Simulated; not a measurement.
**Cu3Sn: pressure against volume**

Cu3Sn, Fm-3m, a = 6.052 Å. The structure is a Materials Project entry; whether it is the stable form wasn't checked. The program: PBEsol, PAW, 420 eV, Γ-centred 12×12×12 mesh on 4 atoms, Gaussian smearing 0.10 eV; no spin polarisation. Symmetry fixes shape and atoms, so the cell is only scaled; pressure is positive in compression.

```tsv
V (Å³/atom)	P (GPa)
13.023	9.47
13.439	?
13.855	0.01
14.270	-3.55
14.686	-6.49
```

Q: Take V0 = 13.855 Å³/atom, count pressures from its P0 = 0.01 GPa, fit the third-order Birch–Murnaghan form to the other rows, and predict the missing pressure.

A: With the Eulerian strain f = ½[(V0/V)^(2/3) − 1] and y = (P − P0)/[3f(1 + 2f)^(5/2)], the form is the line y = B0 + 1.5 B0 (B0′ − 4) f. Rows (f, y): 0.02108, 134.9; -0.00974, 128.0; -0.01904, 125.4. Means f = -0.002567, y = 129.43; Σ(Δf)² = 0.0008820, ΣΔfΔy = 0.2060; the slope is their ratio. y = 130.0 + 233.6 f GPa, so B0 = 130.0 GPa and B0′ = 4 + 2 × (233.6)/(3 × 130.0) = 5.20. At V = 13.439, f = 0.01027, y = 132.40 and P = 4.30 GPa. The run gave 4.30 GPa, the same to the digits shown.

Wall time of the runs with 4 atoms in the input, where recorded: PBEsol single point (4 runs), 7.3 to 12 s each on one thread of Arm Neoverse V2; PBEsol cell relaxation, 50 s on one thread of Intel Xeon Platinum 8488C (Sapphire Rapids). This isn't a like-for-like benchmark. The hosts were shared, so the times are rough. The program was a development build.
